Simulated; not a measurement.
Zone-centre phonons of AgB2 at 5 GPa: input and output

Computed with an electronic-structure code, DFT PBEsol, scalar-relativistic, plane waves, PAW.

Launched with:
```bash
dft run input.yaml --threads 1 --pin off --max-ram 3072MiB --backend cpu --events-out ev --progress --plain --runs-dir out
```

Input (bare energies are in eV):
```yaml
crystal:
  lattice:
    - [2.9861814906, 0.0, 0.0]
    - [-1.4930907453, 2.5861090311, 0.0]
    - [0.0, 0.0, 3.8863451273]
  atoms:
    - { symbol: Ag, position: [0.0, 0.0, 0.0] }
    - { symbol: B, position: [0.3333333333, 0.6666666667, 0.5] }
    - { symbol: B, position: [0.6666666667, 0.3333333333, 0.5] }
basis:
  ecutwfc: 420
kpoints:
  mp_grid: { grid: [18, 18, 10] }
hamiltonian:
  xc: pbesol
scf:
  occupations: { method: fermi_dirac, width: 0.15 }
output:
  eigenvalues: true
phonons:
  method: dfpt
  eigenvectors: true
```

The end of the output:
```
--- Phonons (Γ-DFPT): 4 representative perturbations + reference, on 546 of 3240 k-points (Σ response iterations 14) ---
  k mesh reduced under 4 symmetry operations, with k and −k counted as one. Each operation leaves every solved displacement unchanged or reverses it
  ASR residual: 2.578e-4 → 0.000e0 eV/Å²; symmetrization residual: 1.829e-6 eV/Å²
  ASR residual per site (eV/Å²): 2.58e-4 7.25e-5 7.25e-5
  Γ frequencies (cm⁻¹): 0.00 0.00 0.00 30.07 30.07 333.89 529.94 593.59 593.59
  non-analytic LO–TO correction: not included (Born effective charges unavailable; polar crystals: no LO–TO splitting at Γ)
```

The run took 2.1 min on 1 thread of Arm Neoverse V1, with other jobs on the host, peak memory 1 GiB.

In a metal, frequencies and elastic constants depend on the k mesh and the smearing, soft modes and shear constants most. Other phases may be more stable at this pressure.